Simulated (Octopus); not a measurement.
## WO3 in Octopus: convergence with grid spacing

Input of the first run (grid spacing 0.25375 Å); the others differ in this setting and in those tied to it:

inp

```
CalculationMode = gs
UnitsOutput = eV_Angstrom
PeriodicDimensions = 3
ExperimentalFeatures = yes
PseudopotentialSet = pseudodojo_pbe
%Species
 "W" | species_pseudo | hubbard_l | 2 | hubbard_u | 5.3*eV
%
%LatticeParameters
 1*angstrom | 1*angstrom | 1*angstrom
%
%LatticeVectors
 3.80620475 | 0 | 0
 0 | 3.80620475 | 0
 0 | 0 | 3.80620475
%
%ReducedCoordinates
 "W" | 0 | 0 | 0
 "O" | 0.5 | 0 | 0
 "O" | 0 | 0.5 | 0
 "O" | 0 | 0 | 0.5
%
%Spacing
 0.25374698*angstrom | 0.25374698*angstrom | 0.25374698*angstrom
%
DerivativesOrder = 8
%KPointsGrid
 5 | 5 | 5
%
KPointsUseSymmetries = yes
XCFunctional = gga_x_pbe + gga_c_pbe
DFTULevel = dft_u_empirical
AOTruncation = ao_box
SmearingFunction = methfessel_paxton
Smearing = 0.05*eV
ExtraStates = 10
Eigensolver = chebyshev_filter
ConvRelDens = 1e-6
MaximumIter = 120
%Output
 occ_matrices
%
```

Potentials or basis: pseudodojo_pbe (PseudoDojo 0.5, PBE).

The run is started by

```console
$ OMP_NUM_THREADS=1 octopus > out.log
```

The cell comes from a database or a generator and needn't be the stable form of this composition.

Hardware: 1 thread of Arm Neoverse V2, on a shared host.

```csv
grid spacing,"energy less the tightest run, at zero smearing (meV/atom)",gap on the mesh (eV),SCF cycles,CPU time (s),peak memory (GiB)
0.25375 Å,4448.37,0.908,14,19,0.1
0.22389 Å,801.70,1.244,14,28,0.13
0.19031 Å,-15.04,1.290,21,62,0.17
0.16549 Å,59.32,1.274,14,71,0.23
0.14639 Å,23.16,1.263,14,100,0.3
0.13125 Å,-3.92,1.265,15,150,0.38
0.11534 Å,-0.56,1.256,18,230,0.51
0.10287 Å,0.00,1.249,17,320,0.68
```

Against the tightest run, the energy stays within 1 meV/atom from 0.11534 Å on; the gap on the mesh stays within 0.01 eV from 0.11534 Å on. The tightest run that finished is the yardstick and may itself not be fully converged.

Caveat, for the tightest run too: U acts on the potentials' truncated atomic orbitals, so values differ from other programs' at the same U, and they weren't checked against one; spin-orbit coupling is left out, which moves the levels of the heavy elements; an odd mesh through Γ misses points on the zone boundary, where band edges often lie.
